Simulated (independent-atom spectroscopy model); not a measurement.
**Zn₂SiO₄: photoelectron survey**

Material: Zn₂SiO₄, density 4.664 g/cm³ (from a cell in the Crystallography Open Database). Simulated survey. Each area is atoms × Dirac-Hartree-Slater cross section × dipole angular factor (unpolarised light) × TPP-2M mean free path, with flat transmission and tabulated elemental binding energies, so there are no chemical shifts. The TPP-2M gap parameter is set to 0, which shortens the paths if the solid is an insulator. Listed are full shells bound by more than 14 eV, with kinetic energy above 150 eV and area above 1 % of the strongest (a doublet is listed only if both partners pass the cuts on binding and kinetic energy, and then whole if its stronger partner passes 1 %); Auger lines and the 2s levels of N, O and F are left out, and shallow levels are bands in real solids.

Conditions: photon energy 1486.7 eV, 54.7° between source and analyser.

| binding energy (eV) | assignment | relative intensity |
| --- | --- | --- |
| 88.6 | Zn 3p3/2 | 22.1 |
| 91.4 | Zn 3p1/2 | 11.5 |
| 99.2 | Si 2p3/2 | 3.2 |
| 99.8 | Si 2p1/2 | 1.6 |
| 139.8 | Zn 3s | 12.1 |
| 149.7 | Si 2s | 5.5 |
| 532.0 | O 1s | 51.6 |
| 1021.8 | Zn 2p3/2 | 100.0 |
| 1044.9 | Zn 2p1/2 | 49.9 |
| 1196.2 | Zn 2s | 23.2 |
